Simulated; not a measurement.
# Structures of Ti2Sn: which is lowest?

Plane-wave DFT with scalar-relativistic PAW potentials, cutoff 500 eV, Γ-centred meshes chosen by cell and gap, Gaussian smearing with energies taken to zero width. Every cell was relaxed (cell and atoms) in a run of its own, within the symmetry of its start. Functional: r2SCAN.

Relaxed structures (starts from databases or built by putting these elements on another compound's sites):
A. R-3m, 3 atoms in the computed cell, a = 3.096 Å, c = 20.845 Å; sites (symmetry × multiplicity) Ti 3m × 6, Sn -3m × 3; start: built
B. P6_3/mmc, 6 atoms in the computed cell, a = 4.730 Å, c = 5.618 Å; sites (symmetry × multiplicity) Ti -3m. × 2 + -6m2 × 2, Sn -6m2 × 2; start: database

Rank them by energy. Could pressure change the order?

```csv
structure,group,E − E(lowest) (meV/atom),V (Å³/atom),gap on mesh (eV)
B,P6_3/mmc,0.0,18.14,0.00
A,R-3m,323,19.23,0.00
```

B is lowest, 323 meV/atom under A. The lowest is also the densest of these, so pressure wouldn't bring one of the others in at first order. Other structures may lie lower than all of these, and vibrations aren't counted.

Run times: of two timed runs behind this (r2SCAN cell relaxation; inputs of 3 to 6 atoms), the shorter took 4.6 min of wall time and the longer 5 min, on one thread of Arm Neoverse V2 or virtual AMD Turin (Zen 5). The hosts were shared, so the times are rough. The program was a development build.
